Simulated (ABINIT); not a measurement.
Crystal: Ge2W.

```
CELL_PARAMETERS angstrom
-1.66000 1.66000 4.09600
1.66000 -1.66000 4.09600
1.66000 1.66000 -4.09600
ATOMIC_POSITIONS crystal
W 0.00000 0.00000 0.00000
Ge 0.66670 0.66670 0.00000
Ge 0.33330 0.33330 0.00000
```

```yaml
Program: ABINIT 10.8.3 (patched build)
Task: relaxation of cell and atoms
Functional: LDA
Potentials_or_basis: PseudoDojo NC SR LDA v0.4.1 standard
Cutoff: 1088 eV
k_mesh: 8 × 8 × 8
Occupations: fermi-dirac, width 0.05 eV
Spin: no spin polarisation
```

At the start: pressure -6.3 GPa; volume 15.05 Å³/atom.

Question: How do energy, volume and symmetry change on relaxing?

Answer: Over 9 steps the energy falls by 17.4 meV/atom and the volume is 14.59 Å³/atom (-3.0 %); space group I4/mmm (No. 139, to 0.05 Å).

Step by step:
```tsv
step	energy change (eV)	largest force (eV/Å)	pressure (GPa)	volume (Å³)
1	0.0000	0.6604	-6.33	45.15
2	-0.0328	0.5283	-2.71	44.28
3	-0.0463	0.2936	1.09	43.48
4	-0.0488	0.2129	1.01	43.52
5	-0.0522	0.0037	0.09	43.76
6	-0.0522	0.0005	0.00	43.78
7	-0.0522	0.0000	-0.01	43.78
8	-0.0522	0.0001	-0.01	43.78
9	-0.0522	0.0000	0.00	43.78
```

Final structure:
```cif
data_structure
_symmetry_space_group_name_H-M 'P 1'
_symmetry_Int_Tables_number 1
_cell_length_a 4.6768
_cell_length_b 4.6768
_cell_length_c 4.6768
_cell_angle_alpha 138.891
_cell_angle_beta 138.891
_cell_angle_gamma 59.541
_cell_volume 43.78
loop_
_atom_site_label
_atom_site_type_symbol
_atom_site_fract_x
_atom_site_fract_y
_atom_site_fract_z
_atom_site_occupancy
W1 W 0.00000 0.00000 0.00000 1
Ge1 Ge 0.66247 0.66247 0.00000 1
Ge2 Ge 0.33753 0.33753 0.00000 1
```

Time and hardware: the LDA cell relaxation behind this (3 atoms in its input) took 17 min on 4 MPI ranks of Arm Neoverse V1. The command was `mpirun --bind-to none -np 4 abinit run.abi > log 2>&1`. The host was shared with other jobs.
